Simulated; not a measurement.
# BeSe (F-43m): a series of runs

One crystal, BeSe, is run at these levels: LDA; tasks: elastic constants, Born charges and dielectric tensor.

Everything below comes from runs of the program. Logs are shortened: lines on timing, memory, paths and dates and some standing lists are left out, and cuts for length are marked.

## 1. The structure

The structure is cubic, space group F-43m (No. 216). Conventional cell: a = 5.070 Å, b = 5.070 Å, c = 5.070 Å, α = 90.00°, β = 90.00°, γ = 90.00°. Se (site symmetry -43m) is surrounded by 4 Be at 2.20 Å. Be (site symmetry -43m) is surrounded by 4 Se at 2.20 Å.

## 2. Elastic constants, LDA

File input.yaml:

```yaml
crystal:
  lattice:
    - [0.0, 2.535, 2.535]
    - [2.535, 0.0, 2.535]
    - [2.535, 2.535, 0.0]
  atoms:
    - { symbol: Se, position: [0.75, 0.75, 0.75] }
    - { symbol: Be, position: [0.0, 0.0, 0.0] }
hamiltonian:
  xc: lda
  pseudopotentials: { kind: paw }
kpoints:
  mp_grid: { grid: [7, 7, 7] }
scf:
  occupations: { method: fixed }
output:
  forces: true
  stress: true
elastic:
  mode: clamped_ion
  stencil: two_point
```

Potentials or basis: built-in PAW.

Started as:

```
$ dft run input.yaml --threads 2 --pin off --max-ram 5632MiB --backend cpu --events-out ev --progress --plain --runs-dir out
```

The log of the run:

```text
Warning: RAYON_NUM_THREADS=2 ignored (pool sized by the plan → 2); use --threads N
Engine: dft, x86_64-unknown-linux-gnu
Pseudopotentials: kind: paw
Pseudopotential: Se, paw, valence charge 16, recommended cutoff 420 eV (normal), Se.paw
Pseudopotential: Be, paw, valence charge 2, recommended cutoff 420 eV (normal), Be.paw
Functional definition: SPW92
  exchange = slater_x
  correlation = pw_c
Crystal: 2 atoms, lattice volume = 32.581 Å³
Basis set: ecut = 420 eV, 609 PW (Γ)
Bands: 13, of which v1, the nominal top of the filled ones, is band 9 counted from 1 (8 counted from 0)
Symmetry: 24 space group operations
Space group: F-43m (ITA 216), of the structure as read, at distance tolerance 3.2e-5 Å
k-points: 20 of 343 (time reversal used)
Non-local potential: Se, projectors of the file, l = 0: 2, l = 1: 2, l = 2: 3, l = 3: 1
Non-local potential: Be, projectors of the file, l = 0: 2, l = 1: 2, l = 2: 1
PAW form: soft (Blöchl's): semilocal exchange-correlation on the pseudo side does not see the compensation charge
PAW frozen core: Se, regenerated for the run's functional, and the local potential with it (the file was generated under x = pbe(κ = 0.804, μ = 0.2195149727645171), c = pbe(β = 0.06672455060314922))
PAW frozen core: Be, regenerated for the run's functional, and the local potential with it (the file was generated under x = pbe(κ = 0.804, μ = 0.2195149727645171), c = pbe(β = 0.06672455060314922))
PAW one-centre angular grid: Se, 590 points (default); XC on 64 Gauss nodes
PAW one-centre angular grid: Be, 110 points (default); XC on 64 Gauss nodes
Initial density: superposition of atomic densities (neutral atoms: chi_scale 0, normalization atom), corrected by the library's trained network
Initial wavefunctions: pseudopotential atomic-orbital guess
Functional: x = slater, c = lda
SCF iter   1: F=—  HF=-5473.135839 eV  |F-HF|=—  |Δ(HF+E_count)|=         —  Δρ=4.67e-3  dr2=3.90e-3  ethr=1.77e-3  ⟨swp⟩=4.8  Hψ=1366  notcnv=0  defer=31
preconditioner: auto → none  [insulator: Δε(μ)=2.548 eV  Ē_g=12.344 eV  n_scr=8 (ndim 8)  ℏωp=18.4 eV  f_vac=0.008  ε∞_Penn≈3.2]
SCF iter   2: F=—  HF=-5473.134747 eV  |F-HF|=—  |Δ(HF+E_count)|=   1.09e-3  Δρ=1.76e-3  dr2=4.55e-4  ethr=2.17e-5  ⟨swp⟩=2.2  Hψ=487  notcnv=0  defer=35
SCF iter   3: F=—  HF=-5473.134670 eV  |F-HF|=—  |Δ(HF+E_count)|=   7.67e-5  Δρ=7.50e-4  dr2=8.30e-5  ethr=2.53e-6  ⟨swp⟩=2.0  Hψ=485  notcnv=0  defer=35
SCF iter   4: F=—  HF=-5473.134652 eV  |F-HF|=—  |Δ(HF+E_count)|=   1.78e-5  Δρ=1.45e-4  dr2=2.87e-6  ethr=4.61e-7  ⟨swp⟩=2.7  Hψ=451  notcnv=0  defer=1
SCF iter   5: F=—  HF=-5473.134653 eV  |F-HF|=—  |Δ(HF+E_count)|=   9.49e-7  Δρ=6.81e-6  dr2=1.30e-8  ethr=1.59e-8  ⟨swp⟩=1.0  Hψ=260  notcnv=0
SCF iter   6: F=—  HF=-5473.134653 eV  |F-HF|=—  |Δ(HF+E_count)|=   7.54e-7  Δρ=1.07e-6  dr2=2.87e-10  ethr=7.21e-11  ⟨swp⟩=2.0  Hψ=440  notcnv=0
SCF iter   7: F=—  HF=-5473.134653 eV  |F-HF|=—  |Δ(HF+E_count)|=  1.53e-10  Δρ=5.62e-8  dr2=8.51e-13  ethr=1.59e-12  ⟨swp⟩=2.0  Hψ=440  notcnv=0
SCF iter   8: F=-5473.134653 eV  HF=-5473.134653 eV  |F-HF|=1.82e-12  |Δ(HF+E_count)|=  2.73e-12  Δρ=1.01e-8  dr2=3.05e-14  ethr=1.00e-12  ⟨swp⟩=4.0  Hψ=855  notcnv=0
SCF 1 converged in 8 iterations: F = -5473.134653 eV  dr2 = 3.05e-14
Crystal: 2 atoms, lattice volume = 32.516 Å³
Symmetry: 8 space group operations
k-points: 40 of 343 (time reversal used)
Initial density: handed on by an earlier stage of this run
Initial wavefunctions: those handed on with the density
iter 1 solved again at ethr=7.21e-8 eV; its pass at ethr=3.10e-3 eV (dr2=1.30e-5 eV) is discarded
SCF iter   1: F=—  HF=-5473.134359 eV  |F-HF|=—  |Δ(HF+E_count)|=         —  Δρ=1.67e-4  dr2=1.32e-5  ethr=7.21e-8  ⟨swp⟩=2.0  Hψ=3000  notcnv=0  defer=45
preconditioner: auto → none  [insulator: Δε(μ)=2.507 eV  Ē_g=12.342 eV  n_scr=8 (ndim 8)  ℏωp=18.4 eV  f_vac=0.004  ε∞_Penn≈3.2]
SCF iter   2: F=—  HF=-5473.134354 eV  |F-HF|=—  |Δ(HF+E_count)|=   4.31e-6  Δρ=5.77e-5  dr2=1.36e-6  ethr=7.21e-8  ⟨swp⟩=1.7  Hψ=594  notcnv=0  defer=7
SCF iter   3: F=—  HF=-5473.134354 eV  |F-HF|=—  |Δ(HF+E_count)|=   7.60e-7  Δρ=1.25e-5  dr2=4.09e-8  ethr=7.54e-9  ⟨swp⟩=2.0  Hψ=651  notcnv=0
SCF iter   4: F=—  HF=-5473.134354 eV  |F-HF|=—  |Δ(HF+E_count)|=   7.22e-9  Δρ=3.82e-6  dr2=3.08e-9  ethr=2.27e-10  ⟨swp⟩=2.0  Hψ=878  notcnv=0
SCF iter   5: F=—  HF=-5473.134354 eV  |F-HF|=—  |Δ(HF+E_count)|=  1.64e-11  Δρ=9.29e-7  dr2=1.40e-10  ethr=1.71e-11  ⟨swp⟩=2.2  Hψ=870  notcnv=0
SCF iter   6: F=—  HF=-5473.134354 eV  |F-HF|=—  |Δ(HF+E_count)|=  4.00e-11  Δρ=7.49e-8  dr2=6.90e-13  ethr=7.77e-13 (applied; sched 1.00e-12)  ⟨swp⟩=1.5  Hψ=614  notcnv=0
SCF iter   7: F=-5473.134354 eV  HF=-5473.134354 eV  |F-HF|=9.09e-13  |Δ(HF+E_count)|=  1.82e-12  Δρ=4.59e-9  dr2=5.63e-15  ethr=1.00e-12  ⟨swp⟩=4.0  Hψ=1760  notcnv=0
SCF 2 converged in 7 iterations: F = -5473.134354 eV  dr2 = 5.63e-15
Crystal: 2 atoms, lattice volume = 32.646 Å³
Basis set: ecut = 420 eV, 617 PW (Γ)
iter 1 solved again at ethr=6.74e-10 eV; its pass at ethr=3.10e-3 eV (dr2=1.21e-7 eV) is discarded
SCF iter   1: F=—  HF=-5473.134825 eV  |F-HF|=—  |Δ(HF+E_count)|=         —  Δρ=1.34e-4  dr2=1.21e-7  ethr=6.74e-10  ⟨swp⟩=1.6  Hψ=2785  notcnv=0  defer=45
preconditioner: auto → none  [insulator: Δε(μ)=2.522 eV  Ē_g=12.317 eV  n_scr=8 (ndim 8)  ℏωp=18.4 eV  f_vac=0.004  ε∞_Penn≈3.2]
SCF iter   2: F=—  HF=-5473.134829 eV  |F-HF|=—  |Δ(HF+E_count)|=   4.22e-6  Δρ=6.72e-5  dr2=3.04e-8  ethr=6.74e-10  ⟨swp⟩=1.0  Hψ=520  notcnv=0  defer=45
SCF iter   3: F=—  HF=-5473.134831 eV  |F-HF|=—  |Δ(HF+E_count)|=   1.41e-6  Δρ=2.98e-7  dr2=3.48e-11  ethr=1.69e-10  ⟨swp⟩=1.0  Hψ=520  notcnv=0  defer=45
SCF iter   4: F=—  HF=-5473.134831 eV  |F-HF|=—  |Δ(HF+E_count)|=  3.37e-11  Δρ=2.61e-8  dr2=2.36e-13  ethr=1.93e-13 (applied; sched 1.00e-12)  ⟨swp⟩=2.0  Hψ=880  notcnv=0  defer=45
SCF iter   5: F=-5473.134831 eV  HF=-5473.134831 eV  |F-HF|=0.00e0  |Δ(HF+E_count)|=  2.73e-12  Δρ=3.86e-9  dr2=2.15e-15  ethr=1.00e-12  ⟨swp⟩=4.0  Hψ=1661  notcnv=0
SCF 3 converged in 5 iterations: F = -5473.134831 eV  dr2 = 2.15e-15
Symmetry: 4 space group operations
k-points: 64 of 343 (time reversal used)
iter 1 solved again at ethr=3.11e-8 eV; its pass at ethr=3.10e-3 eV (dr2=5.60e-6 eV) is discarded
SCF iter   1: F=—  HF=-5473.134617 eV  |F-HF|=—  |Δ(HF+E_count)|=         —  Δρ=1.47e-4  dr2=8.00e-6  ethr=3.11e-8  ⟨swp⟩=2.0  Hψ=4796  notcnv=0  defer=73
preconditioner: auto → none  [insulator: Δε(μ)=2.524 eV  Ē_g=12.330 eV  n_scr=8 (ndim 8)  ℏωp=18.4 eV  f_vac=0.004  ε∞_Penn≈3.2]
SCF iter   2: F=—  HF=-5473.134614 eV  |F-HF|=—  |Δ(HF+E_count)|=   2.99e-6  Δρ=5.67e-5  dr2=8.73e-7  ethr=3.11e-8  ⟨swp⟩=2.0  Hψ=1058  notcnv=0  defer=17
SCF iter   3: F=—  HF=-5473.134614 eV  |F-HF|=—  |Δ(HF+E_count)|=   1.30e-7  Δρ=9.24e-6  dr2=1.47e-8  ethr=4.85e-9  ⟨swp⟩=2.0  Hψ=1036  notcnv=0
SCF iter   4: F=—  HF=-5473.134614 eV  |F-HF|=—  |Δ(HF+E_count)|=   1.26e-9  Δρ=2.15e-6  dr2=6.88e-10  ethr=8.16e-11  ⟨swp⟩=2.0  Hψ=1010  notcnv=0
SCF iter   5: F=—  HF=-5473.134614 eV  |F-HF|=—  |Δ(HF+E_count)|=  2.49e-10  Δρ=2.59e-7  dr2=1.16e-11  ethr=3.82e-12  ⟨swp⟩=2.8  Hψ=1389  notcnv=0
SCF iter   6: F=—  HF=-5473.134614 eV  |F-HF|=—  |Δ(HF+E_count)|=    0.00e0  Δρ=7.48e-8  dr2=2.38e-12  ethr=6.42e-14 (applied; sched 1.00e-12)  ⟨swp⟩=2.0  Hψ=1408  notcnv=0
SCF iter   7: F=-5473.134614 eV  HF=-5473.134614 eV  |F-HF|=1.82e-12  |Δ(HF+E_count)|=  1.82e-12  Δρ=6.85e-9  dr2=8.44e-15  ethr=1.00e-12  ⟨swp⟩=2.8  Hψ=3233  notcnv=0
SCF 4 converged in 7 iterations: F = -5473.134614 eV  dr2 = 8.44e-15
iter 1 solved again at ethr=1.00e-12 eV; its pass at ethr=3.10e-3 eV (dr2=8.77e-11 eV) is discarded
SCF iter   1: F=—  HF=-5473.134614 eV  |F-HF|=—  |Δ(HF+E_count)|=         —  Δρ=1.31e-6  dr2=8.30e-11  ethr=1.00e-12  ⟨swp⟩=2.3  Hψ=4880  notcnv=0  defer=67
preconditioner: auto → none  [insulator: Δε(μ)=2.522 eV  Ē_g=12.330 eV  n_scr=8 (ndim 8)  ℏωp=18.4 eV  f_vac=0.004  ε∞_Penn≈3.2]
SCF iter   2: F=—  HF=-5473.134614 eV  |F-HF|=—  |Δ(HF+E_count)|=  4.91e-11  Δρ=6.95e-7  dr2=3.22e-11  ethr=4.61e-13 (applied; sched 1.00e-12)  ⟨swp⟩=2.0  Hψ=1408  notcnv=0  defer=67
SCF iter   3: F=—  HF=-5473.134614 eV  |F-HF|=—  |Δ(HF+E_count)|=  2.09e-11  Δρ=2.27e-7  dr2=4.01e-12  ethr=1.79e-13 (applied; sched 1.00e-12)  ⟨swp⟩=2.1  Hψ=1012  notcnv=0  defer=67
SCF iter   4: F=-5473.134614 eV  HF=-5473.134614 eV  |F-HF|=9.09e-13  |Δ(HF+E_count)|=  3.64e-12  Δρ=4.11e-8  dr2=9.71e-14  ethr=1.00e-12  ⟨swp⟩=2.6  Hψ=3181  notcnv=0
SCF 5 converged in 4 iterations: F = -5473.134614 eV  dr2 = 9.71e-14
SCF converged after 8 iterations
Free energy (F): -5473.134653 eV
Harris-Foulkes:  -5473.134653 eV  (|F-HF|=1.82e-12)
Internal energy: -5473.134653 eV  (E = F + TS)
E sigma→0 (E₀):  -5473.134653 eV
Fermi energy:    7.309758 eV
--- Per-component energies (eV) ---
  E_band       = -381.186556
  E_kinetic    = 141.288023
  E_local      = -2490.492150  (includes V_loc(G=0)·N_el)
  E_nonlocal   = -585.189512
  E_hartree    = 1230.240259
  E_xc         = -124.029333
  E_vxc        = -120.444109  (∫ρ·V_xc dr)
  E_paw        = -1881.484301  (= ΣΔE_a)
  E_vpaw       = 213.171276  (= ΣTr[D̂ρ^β])
  E_aug_tail   = -0.000595  (compensation charges beyond the density's cutoff)
  E_ewald      = -1765.714693
  E_core_change = 2.247649  (= ΣΔE_core)
  E_smearing   = -0.000000  (= −TS)
  E_closure    = 0.000000  (closes the sum)
  Σ components = -5473.134653   (vs F -5473.134653, Δ=0.00e0)
--- Forces (eV/Å), atoms counted from 1 ---
  atom   1  Se     0.00000000     0.00000000     0.00000000
  atom   2  Be    -0.00000000     0.00000000     0.00000000
  max |Σ_I F_I| component: 3.63e-16 eV/Å
--- Stress (GPa, compression-positive) ---
        0.591644       0.000000      -0.000000
       -0.000000       0.591644       0.000000
       -0.000000       0.000000       0.591644
  P = ⅓ Tr σ = 0.5916 GPa (5.916 kbar)
--- Band table (eV; the first three rows and the last of 20) ---
  k-point 0: bands = ["-39.6115", "-39.6115", "-39.6115", "-39.6040", "-39.6040", "-6.8160", "7.3098", "7.3098", "7.3098", "11.7951", "12.2594", "12.2594", "12.2594"]
  k-point 1: bands = ["-39.6114", "-39.6113", "-39.6113", "-39.6040", "-39.6040", "-6.6053", "5.6167", "7.0228", "7.0228", "11.8877", "12.7205", "12.7205", "13.9034"]
  k-point 2: bands = ["-39.6110", "-39.6109", "-39.6109", "-39.6039", "-39.6039", "-6.0503", "3.1676", "6.5227", "6.5227", "11.8035", "13.2699", "13.2699", "16.3164"]
  k-point 19: bands = ["-39.6109", "-39.6104", "-39.6096", "-39.6042", "-39.6035", "-4.8896", "2.6575", "3.0255", "4.4052", "12.3382", "14.7059", "15.3564", "16.1313"]
--- Elastic constants: 2 strain directions × 2 members + reference (group order 24) ---
  dense FFT box of the reference and of every strained cell: 24×24×24
  strains applied: 11, 23; error gains: componentwise 1.00 (the most a stress slope's error grows in a printed constant), spectral 1.73 (1 for all six strains in a standard setting)
  C = ∂σ_k/∂η_j (tension-positive GPa; Voigt order 11 22 33 23 13 12):
       140.913     58.845     58.845      0.000      0.000     -0.000
        58.845    140.913     58.845      0.000     -0.000     -0.000
        58.845     58.845    140.913      0.000      0.000     -0.000
         0.000     -0.000      0.000     87.768     -0.000     -0.000
        -0.000     -0.000      0.000      0.000     87.768      0.000
        -0.000      0.000     -0.000      0.000      0.000     87.768
  reference stress σ⁰ (GPa):     -0.592     -0.592     -0.592     -0.000      0.000      0.000
  C* (energy form; C + prestress term) asymmetry max|C*_kj − C*_jk| = 2.132e-14 GPa — a small one proves nothing (zero by symmetry where the batch's group is 432, −43m or m−3m); a large one is finite-difference/SCF noise where every solve meets its electron count
  moduli (Voigt/Reuss/Hill, GPa): K = 86.20/86.20/86.20   G = 69.07/60.30/64.69   E = 155.23   ν = 0.200
  mechanically stable: yes (min eigenvalue of sym C = 82.07 GPa)
  strain η (Voigt 11):  stress-route row diagonal C_11 = 140.91 GPa, energy-path curvature d²(F+E_count+ΔE)/dδ²/Ω₀ = 141.08 GPa
         δ    σ_11 (GPa)             F (eV)   n_scf  n_hpsi   n_pw
    -2.000e-3      -0.8742       -5473.1343535       7    8694    646
     2.000e-3      -0.3105       -5473.1348308       5    6695    646
  strain η (Voigt 23):  stress-route row diagonal C_44 = 87.77 GPa, energy-path curvature d²(F+E_count+ΔE)/dδ²/Ω₀ = 88.08 GPa
         δ    σ_23 (GPa)             F (eV)   n_scf  n_hpsi   n_pw
    -2.000e-3      -0.1755       -5473.1346141       7   14449    646
     2.000e-3       0.1755       -5473.1346141       4   11000    646
```

Run time: 9.7 s. Hardware: 2 threads of Intel Xeon at 2.50GHz (Skylake/Cascade Lake), shared host; peak memory 0.35 GiB.

What came out:

```yaml
Free_energy: -5473.1347 eV
Pressure: 0.6 GPa
Band_gap_on_the_k_mesh: 2.53 eV, indirect (least direct gap 4.49 eV)
Clamped-ion_elastic_constants_C11_C12_C44: 141, 59, 88 GPa
Voigt_bulk_modulus: 86 GPa
```

Levels at points of the mesh, in eV from the valence-band top:
| k point | band 6 | band 7 | band 8 | band 9 | band 10 | band 11 | band 12 | band 13 |
| --- | --- | --- | --- | --- | --- | --- | --- | --- |
| (0.00, 0.00, 0.00) | -14.13 | 0.00 | 0.00 | 0.00 | 4.49 | 4.95 | 4.95 | 4.95 |

Elastic tensor in Voigt notation (GPa, ions clamped, in the Cartesian axes of the cell as first typed):
```
141  59  59   0   0   0
 59 141  59   0   0   0
 59  59 141   0   0   0
  0   0   0  88   0   0
  0   0   0   0  88   0
  0   0   0   0   0  88
```

Caveat: odd divisions of the mesh miss points on the zone boundary, where band edges often lie, so the gap on the mesh can be too wide; the PAW data sets come from PBE, with cores solved anew for the run's functional, which leaves a small shift of forces and pressure. A k mesh can miss the band edges.

## 3. Born charges and dielectric tensor, LDA

input.yaml: that of step 2 with these lines changed.

```diff
@@ -12,3 +12,3 @@
 kpoints:
-  mp_grid: { grid: [7, 7, 7] }
+  mp_grid: { grid: [9, 9, 9] }
 scf:
@@ -16,6 +16,4 @@
 output:
-  forces: true
-  stress: true
-elastic:
-  mode: clamped_ion
-  stencil: two_point
+  eigenvalues: true
+dielectric:
+  method: response
```

Potentials or basis: built-in PAW.

Started as:

```
$ dft run input.yaml --threads 2 --pin off --max-ram 5632MiB --backend cpu --events-out ev --progress --plain --runs-dir out
```

The log of the run:

```text
Warning: RAYON_NUM_THREADS=2 ignored (pool sized by the plan → 2); use --threads N
Engine: dft, x86_64-unknown-linux-gnu
Pseudopotentials: kind: paw
Pseudopotential: Se, paw, valence charge 16, recommended cutoff 420 eV (normal), Se.paw
Pseudopotential: Be, paw, valence charge 2, recommended cutoff 420 eV (normal), Be.paw
Functional definition: SPW92
  exchange = slater_x
  correlation = pw_c
Crystal: 2 atoms, lattice volume = 32.581 Å³
Basis set: ecut = 420 eV, 609 PW (Γ), exchange–correlation on 48×48×48 points (8 copies of the dense FFT grid, shifted against one another)
Bands: 13, of which v1, the nominal top of the filled ones, is band 9 counted from 1 (8 counted from 0)
Symmetry: 24 space group operations
k-points: 125 of 729 (irreducible under 4 space group operations, time reversal used)
Non-local potential: Se, projectors of the file, l = 0: 2, l = 1: 2, l = 2: 3, l = 3: 1
Non-local potential: Be, projectors of the file, l = 0: 2, l = 1: 2, l = 2: 1
PAW form: soft (Blöchl's): semilocal exchange-correlation on the pseudo side does not see the compensation charge
PAW frozen core: Se, regenerated for the run's functional, and the local potential with it (the file was generated under x = pbe(κ = 0.804, μ = 0.2195149727645171), c = pbe(β = 0.06672455060314922))
PAW frozen core: Be, regenerated for the run's functional, and the local potential with it (the file was generated under x = pbe(κ = 0.804, μ = 0.2195149727645171), c = pbe(β = 0.06672455060314922))
PAW one-centre angular grid: Se, 590 points (default); XC on 64 Gauss nodes
PAW one-centre angular grid: Be, 110 points (default); XC on 64 Gauss nodes
Initial density: superposition of atomic densities (neutral atoms: chi_scale 0, normalization atom), corrected by the library's trained network
Initial wavefunctions: pseudopotential atomic-orbital guess
Functional: x = slater, c = lda
SCF iter   1: F=—  HF=-5473.137042 eV  |F-HF|=—  |Δ(HF+E_count)|=         —  Δρ=4.59e-3  dr2=3.63e-3  ethr=1.77e-3  ⟨swp⟩=4.9  Hψ=8562  notcnv=0  defer=219
[... 32 lines left out ...]
  E_local      = -2490.465885  (includes V_loc(G=0)·N_el)
  E_nonlocal   = -585.184608
  E_hartree    = 1230.218446
  E_xc         = -124.027270
  E_vxc        = -120.441351  (∫ρ·V_xc dr)
  E_paw        = -1881.486064  (= ΣΔE_a)
  E_vpaw       = 213.167762  (= ΣTr[D̂ρ^β])
  E_aug_tail   = -0.000595  (compensation charges beyond the density's cutoff)
  E_ewald      = -1765.714693
  E_core_change = 2.247649  (= ΣΔE_core)
  E_smearing   = -0.000000  (= −TS)
  E_closure    = 0.000000  (closes the sum)
  Σ components = -5473.135964   (vs F -5473.135964, Δ=0.00e0)
--- Band table (eV; the first three rows and the last of 125) ---
  k-point 0: bands = ["-39.6132", "-39.6132", "-39.6132", "-39.6058", "-39.6058", "-6.8168", "7.3089", "7.3089", "7.3089", "11.7946", "12.2592", "12.2592", "12.2592"]
  k-point 1: bands = ["-39.6132", "-39.6131", "-39.6131", "-39.6058", "-39.6058", "-6.6880", "6.1630", "7.1243", "7.1243", "11.8946", "12.5602", "12.5602", "13.3362"]
  k-point 2: bands = ["-39.6129", "-39.6128", "-39.6128", "-39.6057", "-39.6057", "-6.3276", "4.2080", "6.7373", "6.7373", "11.8449", "13.1001", "13.1001", "15.3466"]
  k-point 124: bands = ["-39.6126", "-39.6123", "-39.6117", "-39.6058", "-39.6054", "-5.2090", "2.4790", "3.6720", "5.3589", "12.7964", "13.5703", "15.0519", "16.8556"]
--- Dielectric response (ions clamped): 3 representative field directions + reference, inside a basis on a mesh of 1000 k-points (Σ response iterations 12) ---
  ε∞ (high-frequency dielectric tensor):
        6.124501    -0.000000    -0.000000
       -0.000000     6.124501     0.000000
       -0.000000     0.000000     6.124501
  Born effective charges Z* (e; rows j = field, columns β = displacement):
    site 0:
        -1.47406    0.00000    0.00000
        -0.00000   -1.47406    0.00000
         0.00000   -0.00000   -1.47406
    site 1:
         1.47406   -0.00000   -0.00000
         0.00000    1.47406   -0.00000
        -0.00000    0.00000    1.47406
  Z* charge neutrality: 1.539e-4 e pre-enforcement
  solved inside a basis spanned on kpoints, on 10×10×10 k-points, its susceptibility summed on 14×14×14: ε∞ is read to err by 1.6e-2, Z* by 1.7e-2 e (field_mesh: kpoints solves on kpoints); Z* is corrected for what the basis lacks
```

Run time: 41 s. Hardware: 2 threads of Intel Xeon at 2.50GHz (Skylake/Cascade Lake), shared host; peak memory 0.51 GiB.

Results:

```yaml
Free_energy: -5473.1360 eV
Band_gap_on_the_k_mesh: 2.47 eV, indirect (least direct gap 4.49 eV)
Electronic_dielectric_tensor_diagonal: 6.12
Born_charges_mean_of_the_diagonal: Se -1.47; Be +1.47 e
```

Electronic dielectric tensor:
```
6.12 0.00 0.00
0.00 6.12 0.00
0.00 0.00 6.12
```

Born effective charge tensors (e):
atom 1, Se
```
-1.47  0.00  0.00
 0.00 -1.47  0.00
 0.00  0.00 -1.47
```
atom 2, Be
```
1.47 0.00 0.00
0.00 1.47 0.00
0.00 0.00 1.47
```

Caveat: odd divisions of the mesh miss points on the zone boundary, where band edges often lie, so the gap on the mesh can be too wide; the PAW data sets come from PBE, with cores solved anew for the run's functional, which leaves a small shift of forces and pressure.
